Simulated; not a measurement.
# InSe: the change of energy less free atoms and pressure with volume scale

Periodic Kohn-Sham DFT of a crystal at fixed atoms, scaled to volume_scale times the given cell; pressure positive in compression, energy less spherical unpolarised free atoms, largest_vzz the field gradient of largest size among the nuclei. The results are calculated, by an electronic-structure code.

The cell before it is scaled or strained (space group C2/m, No. 12):
```
CELL_PARAMETERS angstrom
5.86790 -2.05500 0.00000
5.86790 2.05500 0.00000
-1.59940 0.00000 4.32370
ATOMIC_POSITIONS crystal
In 0.88400 0.88400 0.00500
In 0.11600 0.11600 0.99500
Se 0.66000 0.66000 0.64200
Se 0.34000 0.34000 0.35800
```

Settings of every row: method all-electron LAPW; functional PBE; relativity scalar; k mesh 7x7x6; filling fermi-dirac; smearing width 0.02 eV; basis error target 0.5 meV/atom; nucleus gaussian.

Atom start moment: 0 on all atoms.

| row | volume scale | V (Å³/atom) | energy less free atoms (eV/atom) | pressure (GPa) |
| --- | --- | --- | --- | --- |
| 1 | 0.94 | 24.505 | -3.4125 | 7.514 |
| 2 | 0.96 | 25.026 | -3.4341 | 5.817 |
| 3 | 0.98 | 25.547 | -3.4506 | 4.298 |
| 4 | 0.99 | 25.808 | -3.457 | 3.6 |
| 5 | 1 | 26.068 | ? | ? |
| 6 | 1.01 | 26.329 | -3.4665 | 2.314 |
| 7 | 1.02 | 26.59 | -3.4698 | 1.723 |
| 8 | 1.04 | 27.111 | -3.4736 | 0.634 |
| 9 | 1.06 | 27.633 | -3.4741 | -0.339 |

Question: what energy less free atoms and pressure should row 5 give?

Worked fit of energy less free atoms. Take u = (V_r/V)^(2/3) − 1 with V_r = 26.069 Å³ an atom, which is twice the finite (Eulerian) strain; such expansions in the strain, on which the Birch-Murnaghan equation of state is built, carry the rest volume and the bulk modulus. The shown rows have u = 0.04211, 0.02759, 0.01358, 0.00673, -0.00659, -0.01311, -0.02579, -0.0381. Least squares give energy less free atoms = −3.46228 + 0.7152 × u + 10.856 × u² + 5.8 × u³ eV/atom; a parabola predicts inner rows, each left out in turn, worse (root mean square 0.00011 against 6e-05 eV/atom). The rows lie off it by 0.0000, 0.0001, 0.0000, 0.0000, 0.0000, 0.0000, 0.0000, 0.0000. Its lowest point lies at u = -0.0339, or V = 27.45 Å³ an atom, and the curvature there gives the bulk modulus at fixed shape and fractions, B = (4/9)(1 + u)² E″(u)/V = 49.7 GPa. Letting shape and atoms relax would as a rule lower it, by much in layered, chain or molecular crystals. The withheld row has u = 3e-05, so the fit gives −3.46228 + 0.7152 × (3e-05) + 10.856 × (3e-05)² + 5.8 × (3e-05)³ = -3.4623 eV/atom.

The calculation gave -3.4623 eV/atom. The fit meets it to the printed digit.

Worked fit of pressure. Take u = (V_r/V)^(2/3) − 1 with V_r = 26.069 Å³ an atom, which is twice the finite (Eulerian) strain; such expansions in the strain, on which the Birch-Murnaghan equation of state is built, carry the rest volume and the bulk modulus. The shown rows have u = 0.04211, 0.02759, 0.01358, 0.00673, -0.00659, -0.01311, -0.02579, -0.0381. Least squares give pressure = 2.9376 + 96.393 × u + 281.68 × u² + 239 × u³ GPa; a parabola predicts inner rows, each left out in turn, worse (root mean square 0.0041 against 0.0014 GPa). The rows lie off it by 0.000, 0.000, -0.001, 0.001, -0.001, 0.001, -0.001, 0.000. The pressure vanishes at u = -0.0337, or V = 27.44 Å³ an atom, and there the bulk modulus at fixed shape and fractions is B = −V dP/dV = (2/3)(1 + u) dP/du = 50.4 GPa. Letting shape and atoms relax would as a rule lower it, by much in layered, chain or molecular crystals. The withheld row has u = 3e-05, so the fit gives 2.9376 + 96.393 × (3e-05) + 281.68 × (3e-05)² + 239 × (3e-05)³ = 2.940 GPa.

The calculation gave 2.939 GPa. The fit lies 0.001 GPa (0.013 % of the column's range) above it, one unit of the last digit.

Cost: 9 timed runs behind this (inputs of 4 atoms) took 1.8 to 3.9 min of wall time each (median 3.2 min), on one thread of Arm Neoverse V1 or Intel Xeon Platinum 8488C (Sapphire Rapids). Launch command: `dft run input.yaml --threads 1 --pin off --max-ram 4096MiB --backend cpu --events-out ev --progress --plain --runs-dir out`. The hosts were shared with other jobs. The program was a development build.
